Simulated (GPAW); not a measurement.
# ZrSe2 (P-3m1) in GPAW: notebook

Aim: see how the results for ZrSe2 move with the level of theory and the settings. Levels: LDA+U, LDA. Tasks: G0W0 quasiparticle levels, dielectric tensor.

All numbers are computed with GPAW 26.7.0; they aren't measurements. Logs are shortened: lines on timing, memory, paths and dates and some standing lists are left out, and cuts for length are marked. The log counts tension as positive stress, the text compression.

### 1 The crystal as given

Symmetry: P-3m1, No. 164, trigonal system. The conventional cell has a = 3.798 Å, b = 3.798 Å, c = 6.192 Å, α = 90.00°, β = 90.00°, γ = 120.00°. Zr (site symmetry -3m) is surrounded by 6 Se at 2.68 Å. Se (site symmetry 3m) is surrounded by 3 Zr at 2.68 Å.

### 2 G0W0 quasiparticle levels, LDA+U

The input, run.py:

```python
import json
import numpy as np
from ase.dft.bandgap import bandgap
from ase.io import write
from ase.spacegroup import crystal
from gpaw import GPAW, PW
from gpaw.response.g0w0 import G0W0

# Zr 1a
# Se 2d
atoms = crystal(['Zr', 'Se'],
                basis=[[0.0, 0.0, 0.0],
                       [0.6666666667, 0.3333333333, 0.75]],
                spacegroup=164, setting=1,  # P-3m1
                cellpar=[3.798, 3.798, 6.192, 90.0, 90.0, 120.0],
                primitive_cell=True)

calc = GPAW(mode=PW(450),
            xc='LDA',
            kpts={'size': (4, 4, 2), 'gamma': True},
            occupations={'name': 'fermi-dirac', 'width': 0.001},
            setups={'Zr': ':d,6.2'},
            nbands=24,
            convergence={'density': 1e-06},
            maxiter=150,
            txt='gpaw.txt')
atoms.calc = calc
energy = atoms.get_potential_energy()
calc.write('gs.gpw')
write('result.traj', atoms)
print(f'Energy: {energy:.6f} eV')
print('Fermi level:', round(calc.get_fermi_level(), 4), 'eV')
print(f'Gap: {bandgap(calc)[0]:.4f} eV, direct: {bandgap(calc, direct=True)[0]:.4f} eV')

calc.diagonalize_full_hamiltonian(nbands=234)
calc.write('full.gpw', mode='all')

ibz = calc.get_ibz_k_points()
gap, vbm, cbm = bandgap(calc, output=None)
gap, direct, _ = bandgap(calc, direct=True, output=None)
gamma = int(np.abs(ibz).sum(1).argmin())
kpts = sorted({gamma, vbm[1], cbm[1], direct[1]})
gw = G0W0(calc='full.gpw',
          filename='gw',
          ecut=120,
          ecut_extrapolation=False,
          relbands=(-4, 4),
          kpts=kpts,
          integrate_gamma='reciprocal',
          nbands=230,
          ppa=True)
gw.calculate()
results = {mode: {key: np.asarray(r[key]).tolist() for key in ['f', 'eps', 'vxc', 'exx', 'sigma', 'Z', 'qp', 'sigma_eskn']}
           for mode, r in gw.all_results.items()}
json.dump({'kpts': ibz[kpts].tolist(), 'results': results}, open('gw.json', 'w'))
for mode, r in results.items():
    f, qp = np.array(r['f']), np.array(r['qp'])
    print(mode, 'quasiparticle energies (eV):')
    print(qp.round(3))
    print(mode, 'gap:', round(qp[f < 0.5].min() - qp[f > 0.5].max(), 4), 'eV')
```

Potentials or basis: the program's PAW data sets (release 1.2.1) made for this functional, pw.

Started as:

```
$ OMP_NUM_THREADS=1 python run.py
```

gpaw.txt:

```text
__  _  _
 | _ |_)|_||  |
 |__||  | ||/\| - 26.7.0

Input parameters:
  mode=PW(ecut=450.00000000000006),
  convergence={'density': 1e-06},
  kpts=MonkhorstPack(size=(4, 4, 2), gamma=True),
  maxiter=150,
  nbands=24,
  occupations=Occupations(name='fermi-dirac', width=0.001),
  setups={'Zr': ':d,6.2'},
  xc=XC(name='LDA')

Diagonalizing LCAO Hamiltonian
Converting LCAO to pw mode

            Se

        Se

       Zr

Atoms  # Å, Bohr magnetons
|   | symbol |         x |        y |        z |    initial magnetic moments |
|---|--------|-----------|----------|----------|-----------------------------|
| 0 |     Zr |  0.000000 | 0.000000 | 0.000000 | ( 0.0000,  0.0000,  0.0000) |
| 1 |     Se |  1.899000 | 1.096388 | 4.644000 | ( 0.0000,  0.0000,  0.0000) |
| 2 |     Se | -0.000000 | 2.192776 | 1.548000 | ( 0.0000,  0.0000,  0.0000) |

Unit cell  # Å
| periodic |         x |        y |        z |  lengths |     angles |
|----------|-----------|----------|----------|----------|------------|
|      yes |  3.798000 | 0.000000 | 0.000000 | 3.798000 |  90.000000 |
|      yes | -1.899000 | 3.289164 | 0.000000 | 3.798000 |  90.000000 |
|      yes |  0.000000 | 0.000000 | 6.192000 | 6.192000 | 120.000000 |

Number of symmetries: 12
Symmetry operations  # r_c * U_cc + t_c -> r_c
|    | kind |            matrix            |
|----|------|------------------------------|
|  0 |  σ   |  1, 1, 0,  0,-1, 0,  0, 0, 1 |
|  1 |  S6  |  1, 1, 0, -1, 0, 0,  0, 0,-1 |
|  2 |  E   |  1, 0, 0,  0, 1, 0,  0, 0, 1 |
|  3 |  C2  |  1, 0, 0, -1,-1, 0,  0, 0,-1 |
|  4 |  C2  |  0, 1, 0,  1, 0, 0,  0, 0,-1 |
|  5 |  C3  |  0, 1, 0, -1,-1, 0,  0, 0, 1 |
|  6 |  S6  |  0,-1, 0,  1, 1, 0,  0, 0,-1 |
|  7 |  σ   |  0,-1, 0, -1, 0, 0,  0, 0, 1 |
|  8 |  σ   | -1, 0, 0,  1, 1, 0,  0, 0, 1 |
|  9 |  i   | -1, 0, 0,  0,-1, 0,  0, 0,-1 |
| 10 |  C3  | -1,-1, 0,  1, 0, 0,  0, 0, 1 |
| 11 |  C2  | -1,-1, 0,  0, 1, 0,  0, 0,-1 |

BZ-sampling:
  Number of BZ points: 32
  Number of IBZ points: 8

  Monkhorst-Pack size: [4, 4, 2]
  Monkhorst-Pack shift: [0.125, 0.125, 0.25]

K-points  # in reciprocal-cell coordinates
|   |                                coordinates |     weight |
|---|--------------------------------------------|------------|
| 0 | (  0.00000000,   0.00000000,   0.00000000) | 0.03125000 |
| 1 | (  0.00000000,   0.00000000,   0.50000000) | 0.03125000 |
| 2 | (  0.25000000,   0.00000000,   0.00000000) | 0.18750000 |
| 3 | (  0.25000000,   0.00000000,   0.50000000) | 0.18750000 |
| 4 | (  0.50000000,   0.25000000,   0.00000000) | 0.18750000 |
| 5 | (  0.50000000,   0.25000000,   0.50000000) | 0.18750000 |
| 6 | (  0.50000000,   0.50000000,   0.00000000) | 0.09375000 |
| 7 | (  0.50000000,   0.50000000,   0.50000000) | 0.09375000 |

Plane wave coefficients: 1713
Cutoff: 450.00000000000006 eV

Spin-components: 1 (collinear spins)
Bands:           24
Projectors:      16
Spin-degeneracy: 2
Datatype:        complex128

Parallelization:
  kpt:    1
  domain: 1
  band:   1

Density:
  Valence electrons: 24.0
  Components: 1
  Grid points: [20 20 32]
  Charge: 0.0  # |e|

Potential:
  Grid points: [20 20 32]

species:
  Zr:
    name:    Zirconium
    Z:       40.0
    valence: 12
    core:    28
    charge:  0.0  # [|e|]
    Hubbard: {U: 6.2,  # eV
              l: 2,
              scale: True}
    compensation charges:
      type: gauss
      rc: 0.40  # [Å]
      lmax: 2
    cutoffs:
      filter: 2.39  # [Å]
      core: 1.59  # [Å]
    projectors
    | kind |    occ | energy [eV] | rcut [Å] |
    |------|--------|-------------|----------|
    |   4s |  2.000 |     -54.491 |    1.323 |
    |   5s |  2.000 |      -4.587 |    1.323 |
    |   4p |  6.000 |     -32.510 |    1.334 |
    |   5p |  0.000 |      -1.548 |    1.334 |
    |   4d |  2.000 |      -3.736 |    1.244 |
    |    d |        |      23.475 |    1.244 |

    Using partial waves for Zr as LCAO basis

  Se:
    name:    Selenium
    Z:       34.0
    valence: 6
    core:    28
    charge:  0.0  # [|e|]
    compensation charges:
      type: gauss
      rc: 0.27  # [Å]
      lmax: 2
    cutoffs:
      filter: 1.77  # [Å]
      core: 2.67  # [Å]
    projectors
    | kind |    occ | energy [eV] | rcut [Å] |
    |------|--------|-------------|----------|
    |   4s |  2.000 |     -17.472 |    0.847 |
    |   4p |  4.000 |      -6.656 |    1.005 |
    |    s |        |       9.739 |    0.847 |
    |    p |        |      20.555 |    1.005 |
    |    d |        |       0.000 |    0.847 |

    Using partial waves for Se as LCAO basis

Reference energy: -229820.909977  # eV

eigensolver:
  PPCG
  Converge bands: occupied
  niter=2

density mixing:
  MSR1-Mixer
  Pratt-step length: 0.05
  Maximum mixing coefficient: 0.75
  Old densities: 10
  SVD Regularization: 0.005
  Good broyden scale: 1.0
  Trust region scale: 1.0
  Backstep threshold: 4.0
  History deletion threshold: 6.0
  Fourier metric: weight=20.0, sigma=0.015

occupation numbers:
  Fermi-Dirac:
    width: 0.0010  # eV

poisson solver:
  ecut: 3600.0000000000005  # eV

xc functional:
  name: None

convergence criteria:
- Maximum integral of absolute [dens]ity change: 1e-06 electrons / valence electron
- Maximum [total energy] change in last 3 cyles: 0.0005 eV / valence electron
- Maximum integral of absolute [eigenst]ate change: 4e-08 eV^2 / valence electron
maximum number of iterations: 150

SCF iterations
|iter     | |      energy | eigst |  dens |
|---------|-|-------------|-------|-------|
|iter:   1| |  -17.340595 | -0.09 |       |
|iter:   2| |  -17.032621 | -1.90 | -0.96 |
|iter:   3| |  -16.120135 | -1.03 | -1.01 |
|iter:   4| |  -16.168938 | -2.59 | -1.59 |
|iter:   5| |  -16.199680 | -3.34 | -1.91 |
|iter:   6| |  -16.201431 | -4.08 | -2.45 |
|iter:   7| |  -16.202909c| -4.37 | -2.85 |
|iter:   8| |  -16.203135c| -5.13 | -3.39 |
|iter:   9| |  -16.203139c| -6.49 | -4.14 |
|iter:  10| |  -16.203139c| -7.51c| -4.69 |
|iter:  11| |  -16.203139c| -8.09c| -5.52 |
|iter:  12| |  -16.203139c| -8.38c| -6.32c|

Converged in 12 steps
Energy contributions relative to reference atoms: (reference = -229820.909977)

Energy contributions:
  Kinetic:          23.180570
  Coulomb:         -25.704998
  Zero:              0.253286
  External:          0.000000
  Xc:              -13.931998
  Entropy:          -0.000000
  Spinorbit:         0.000000
  ----------------------------
  Free energy:     -16.203139
  Extrapolated:    -16.203139

dipole moment: (-6.961219, -12.057186, -22.698194)  # |e|*Ang

Fermi level: 6.509
Eigenvalues  # (at kpt = [0.000, 0.000, 0.000])
| band index |      eig [eV] | occ [0-2] |
|------------|---------------|-----------|
|          0 |       -45.533 |     2.000 |
|        ... |               |           |
|          4 |        -7.699 |     2.000 |
|          5 |        -6.383 |     2.000 |
|          6 |         0.899 |     2.000 |
|          7 |         2.974 |     2.000 |
|          8 |         2.974 |     2.000 |
|          9 |         5.518 |     2.000 |
[... 8 lines left out ...]
|         18 |        10.277 |     0.000 |
|         19 |        14.215 |     0.000 |
|        ... |               |           |
|         23 |        18.878 |     0.000 |

Gap: 1.228 eV
Transition (v -> c):
  (s=0, k=0, n=11, [0.00, 0.00, 0.00]) -> (s=0, k=7, n=12, [0.50, 0.50, 0.50])
Direct/indirect transitions are different
Direct gap: 2.269 eV
Transition at: (s=0, k=7, n=11, [0.50, 0.50, 0.50])
# Writing to gs.gpw (mode='')

Matrix size: 1713x1713
# Writing to full.gpw (mode='all')
```

It took 4 min on 1 thread of Intel Xeon at 2.60GHz (Ice Lake), shared host; peak memory 0.44 GiB.

What came out:

```
Free energy                              : -16.2031 eV
Band gap on the k mesh, mean-field level : 1.23 eV, indirect (least direct gap 2.27 eV)
Quasiparticle gap                        : 1.18 eV
Least direct quasiparticle gap           : 2.01 eV
```

Levels at points of the mesh, in eV from the valence-band top:
| k point | band 10 | band 11 | band 12 | band 13 | band 14 | band 15 |
| --- | --- | --- | --- | --- | --- | --- |
| (0.00, 0.00, 0.00) | -0.09 | -0.09 | 0.00 | 2.27 | 2.27 | 2.72 |
| (0.00, 0.00, 0.50) | -2.12 | -0.24 | -0.24 | 2.24 | 2.24 | 2.88 |
| (0.50, 0.50, 0.00) | -2.40 | -2.21 | -1.46 | 1.31 | 4.02 | 4.16 |
| (0.50, 0.50, 0.50) | -2.38 | -1.17 | -1.04 | 1.23 | 3.90 | 4.31 |

Caveat: the k mesh is coarse (spacing up to 0.51 Å⁻¹), so the values aren't converged; the quasiparticle gap is taken among the few k points that were corrected; on this mesh the treatment of q = 0 moves the result by about a tenth of an eV; the long-wavelength limit can be off by several per cent where d states take part; response on these states lacks terms of the Hamiltonian.

### 3 Dielectric tensor, LDA

The input, run.py:

```python
import numpy as np
from ase.dft.bandgap import bandgap
from ase.io import read, write
from gpaw import GPAW, PW
from gpaw.response.df import DielectricFunction

atoms = read('ZrSe2.xyz')

calc = GPAW(mode=PW(400),
            xc='LDA',
            kpts={'size': (7, 7, 4), 'gamma': True},
            occupations={'name': 'fermi-dirac', 'width': 0.001},
            nbands=24,
            convergence={'density': 1e-06},
            maxiter=150,
            txt='gpaw.txt')
atoms.calc = calc
energy = atoms.get_potential_energy()
calc.write('gs.gpw')
write('result.traj', atoms)
print(f'Energy: {energy:.6f} eV')
print('Fermi level:', round(calc.get_fermi_level(), 4), 'eV')
print(f'Gap: {bandgap(calc)[0]:.4f} eV, direct: {bandgap(calc, direct=True)[0]:.4f} eV')

for size in [(13, 13, 7)]:
    name = 'x'.join(str(n) for n in size)
    dense = calc.fixed_density(kpts={'size': size, 'gamma': True},
                               nbands=48, convergence={'bands': 42, 'eigenstates': 1e-7},
                               update_fermi_level=True, txt=f'dense-{name}.txt')
    dense.write(f'{name}.gpw', mode='all')
    df = DielectricFunction(f'{name}.gpw', frequencies=np.array([0.0]), hilbert=False, eta=0.001,
                            ecut=80, nbands=42, intraband=False, txt=f'df-{name}.txt')
    for xc in ['RPA']:
        for direction in ['x', 'y', 'z', [0, 1, 1], [1, 0, 1], [1, 1, 0]]:
            e0, e = df.get_macroscopic_dielectric_constant(xc=xc, direction=direction)
            print(f'{name} {xc} {direction}: {e0:.4f} without, {e:.4f} with local fields')
```

The input, ZrSe2.xyz:

```xyz
3
Lattice="3.7980000000 0.0000000000 0.0000000000 -1.8990000000 3.2891644836 0.0000000000 0.0000000000 0.0000000000 6.1920000000" Properties=species:S:1:pos:R:3 pbc="T T T"
Zr     0.0000000000      0.0000000000      0.0000000000
Se     1.8990000002      1.0963881611      4.6440000000
Se    -0.0000000002      2.1927763225      1.5480000000
```

Potentials or basis: the program's PAW data sets (release 1.2.1) made for this functional, pw.

Started as:

```
$ OMP_NUM_THREADS=1 python run.py
```

gpaw.txt:

```text
__  _  _
 | _ |_)|_||  |
 |__||  | ||/\| - 26.7.0

Input parameters:
  mode=PW(ecut=400.0),
  convergence={'density': 1e-06},
  kpts=MonkhorstPack(size=(7, 7, 4), gamma=True),
  maxiter=150,
  nbands=24,
  occupations=Occupations(name='fermi-dirac', width=0.001),
  xc=XC(name='LDA')

Diagonalizing LCAO Hamiltonian
Converting LCAO to pw mode

            Se

        Se

       Zr

Atoms  # Å, Bohr magnetons
|   | symbol |         x |        y |        z |    initial magnetic moments |
|---|--------|-----------|----------|----------|-----------------------------|
| 0 |     Zr |  0.000000 | 0.000000 | 0.000000 | ( 0.0000,  0.0000,  0.0000) |
| 1 |     Se |  1.899000 | 1.096388 | 4.644000 | ( 0.0000,  0.0000,  0.0000) |
[... 161 lines left out ...]
|iter:   2| |  -20.806578 | -2.07 | -1.10 |
|iter:   3| |  -20.451885 | -1.63 | -1.15 |
|iter:   4| |  -20.444105 | -2.66 | -1.64 |
|iter:   5| |  -20.439941c| -3.14 | -1.95 |
|iter:   6| |  -20.437025c| -3.95 | -2.15 |
|iter:   7| |  -20.437026c| -5.55 | -3.35 |
|iter:   8| |  -20.437027c| -6.54 | -3.82 |
|iter:   9| |  -20.437027c| -7.71c| -4.58 |
|iter:  10| |  -20.437027c| -8.09c| -5.38 |
|iter:  11| |  -20.437027c| -8.68c| -5.89 |
|iter:  12| |  -20.437027c| -9.00c| -6.63c|

Converged in 12 steps
Energy contributions relative to reference atoms: (reference = -229820.909977)

Energy contributions:
  Kinetic:          20.571920
  Coulomb:         -23.075733
  Zero:              0.094164
  External:          0.000000
  Xc:              -18.027379
  Entropy:          -0.000000
  Spinorbit:         0.000000
  ----------------------------
  Free energy:     -20.437027
  Extrapolated:    -20.437027

dipole moment: (-6.939765, -12.020025, -22.628237)  # |e|*Ang

Fermi level: 5.611
Eigenvalues  # (at kpt = [0.000, 0.000, 0.000])
| band index |      eig [eV] | occ [0-2] |
|------------|---------------|-----------|
|          0 |       -43.989 |     2.000 |
|        ... |               |           |
|          4 |        -7.904 |     2.000 |
|          5 |        -6.646 |     2.000 |
|          6 |         0.632 |     2.000 |
|          7 |         2.621 |     2.000 |
|          8 |         2.621 |     2.000 |
|          9 |         5.299 |     2.000 |
[... 8 lines left out ...]
|         18 |        10.302 |     0.000 |
|         19 |        14.257 |     0.000 |
|        ... |               |           |
|         23 |        18.242 |     0.000 |

Gap: 0.348 eV
Transition (v -> c):
  (s=0, k=0, n=11, [0.00, 0.00, 0.00]) -> (s=0, k=21, n=12, [0.43, 0.00, 0.50])
Direct/indirect transitions are different
Direct gap: 0.975 eV
Transition at: (s=0, k=0, n=11, [0.00, 0.00, 0.00])
# Writing to gs.gpw (mode='')
```

stdout:

```text
Energy: -20.437027 eV
Fermi level: 5.6111 eV
Gap: 0.3481 eV, direct: 0.9747 eV
13x13x7 RPA x: 16.9902 without, 15.5175 with local fields
13x13x7 RPA y: 16.9902 without, 15.5175 with local fields
13x13x7 RPA z: 10.4490 without, 6.9218 with local fields
13x13x7 RPA [0, 1, 1]: 13.7196 without, 11.2196 with local fields
13x13x7 RPA [1, 0, 1]: 13.7196 without, 11.2196 with local fields
13x13x7 RPA [1, 1, 0]: 16.9902 without, 15.5175 with local fields
```

Run time: 2.8 min. Hardware: 1 thread of Intel Xeon at 2.60GHz (Ice Lake), shared host; peak memory 0.48 GiB.

What came out:

* Free energy: -20.4370 eV
* Band gap on the k mesh: 0.35 eV, indirect (least direct gap 0.97 eV)
* Electronic dielectric tensor (diagonal): 15.52, 15.52, 6.92

Electronic dielectric tensor:
```
15.52  0.00  0.00
 0.00 15.52  0.00
 0.00  0.00  6.92
```

Caveat: the gap is small at this level, which inflates the dielectric constant; the long-wavelength limit can be off by several per cent where d states take part; an odd mesh through Γ misses points on the zone boundary, where band edges often lie.

(Part 1 of 2 ends here.)
